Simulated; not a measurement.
# Te2Au under changes of volume

One of the cells (26.840 Å³/atom); the others are scaled copies at fixed shape and fractional positions:

```
CELL_PARAMETERS angstrom
3.59735 -2.20730 0.00000
3.59735 2.20730 0.00000
-0.00336 0.00000 5.07030
ATOMIC_POSITIONS crystal
Au 0.00000 0.00000 0.00000
Te 0.31065 0.31065 0.71167
Te 0.68935 0.68935 0.28833
```

- Program: an electronic-structure code
- Functional: PBEsol
- Potentials or basis: built-in PAW
- Cutoff: 420 eV (not typed: the program's choice for these potentials)
- k mesh: 7 × 7 × 5
- Occupations: fermi-dirac, width 0.05 eV
- Spin: no spin polarisation

| volume (Å³/atom) | energy over the lowest point (meV/atom) | pressure (GPa) | largest force (eV/Å) |
| --- | --- | --- | --- |
| 25.230 | ? | ? | ? |
| 25.767 | 0.00 | 0.7 | 0.388 |
| 26.303 | 0.38 | -0.9 | 0.253 |
| 26.840 | 6.00 | -2.4 | 0.131 |
| 27.377 | 16.25 | -3.7 | 0.028 |
| 27.914 | 30.59 | -4.8 | 0.089 |
| 28.451 | 48.50 | -5.8 | 0.181 |

**Question.** What does the run at 25.230 Å³/atom give?

**Answer.** Energy over the lowest point 5.56 meV/atom; pressure 2.6 GPa; largest force 0.535 eV/Å.

Worked out: A Birch-Murnaghan fit of order 3 (a polynomial in V^(-2/3)) to the other rows has its minimum at 26.00 Å³/atom with B0 = V·E''(V) = 81 GPa and B' = 5.1 at fixed shape and positions, which overstates the stiffness. It gives 5.58 meV/atom at 25.230 Å³/atom, against the run's 5.56, and -dE/dV = 2.6 GPa, against 2.6.

Energies are extrapolated to zero smearing.

Caveats: the PAW data sets come from PBE, with cores solved anew for the run's functional, which leaves a small shift of forces and pressure.

Run times: 7 timed runs behind this (PBEsol single point; inputs of 3 atoms) took 3.9 to 5.5 s of wall time each (median 4 s), on 2 threads of AMD EPYC 7R13 (Zen 3). Launch command: `dft run input.yaml --threads 2 --pin off --max-ram 5632MiB --backend cpu --events-out ev --progress --plain --runs-dir out`. The hosts were shared, so the times are rough. The program was a development build.
